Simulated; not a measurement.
NbP:

```xyz
4
Lattice="-1.6749 1.6749 5.7401 1.6749 -1.6749 5.7401 1.6749 1.6749 -5.7401" Properties=species:S:1:pos:R:3 pbc="T T T"
Nb    1.6749    0.0000    2.8687
Nb    0.0000    0.0000    5.7387
P     0.0000    1.6749    3.8200
P     0.0000    0.0000    0.9500
```

The cell is a database's computed one.

| Quantity | Value |
| --- | --- |
| Program | unnamed code |
| Task | relaxation of cell and atoms |
| Functional | RPBE |
| Dispersion | D3(BJ) |
| Potentials or basis | built-in PAW |
| Cutoff | 420 eV (not typed: the program's choice for these potentials) |
| k mesh | 11 × 11 × 11 |
| Occupations | fermi-dirac, width 0.05 eV |
| Spin | no spin polarisation |

At the start: volume 16.10 Å³/atom.

**Question.** How do energy, volume and symmetry change on relaxing?

**Answer.** It ends after 7 steps and the volume is 13.42 Å³/atom (-16.6 %); space group I4_1md (No. 109, to 0.05 Å).

The path:
| step | energy change (eV) | largest force (eV/Å) | volume (Å³) |
| --- | --- | --- | --- |
| 1 | 0.0000 | 0.0184 | 64.41 |
| 2 | -1.2309 | 0.0839 | 56.42 |
| 3 | -1.3567 | 0.2259 | 53.13 |
| 4 | -1.3646 | 0.0144 | 53.76 |
| 5 | -1.3649 | 0.0123 | 53.71 |
| 6 | -1.3649 | 0.0009 | 53.69 |
| 7 | -1.3629 | 0.0007 | 53.69 |

Final structure:
```
Nb P
1.0
    -1.60428    1.60428    5.21565
     1.60428   -1.60428    5.21565
     1.60428    1.60428   -5.21565
Nb P
2 2
Direct
  0.25228 0.75228 0.50000
  0.50228 0.50228 0.00000
  0.83035 0.33035 0.50000
  0.08035 0.08035 0.00000
```

Caveat: the volume moved by over 15 %; the plane-wave basis is chosen anew once the cell has moved, so the energies of steps on either side of that aren't comparable; the PAW data sets come from PBE, with cores solved anew for the run's functional, which leaves a small shift of forces and pressure.

Run time: the RPBE+D3(BJ) cell relaxation behind this (4 atoms in its input) took 31 s (wall time) on 2 threads of Intel Xeon Platinum 8488C (Sapphire Rapids), with a peak memory of 0.56 GiB. Command: `dft run input.yaml --threads 2 --pin off --max-ram 5632MiB --backend cpu --events-out ev --progress --plain --runs-dir out`. The host was shared with other jobs. The program was a development build.
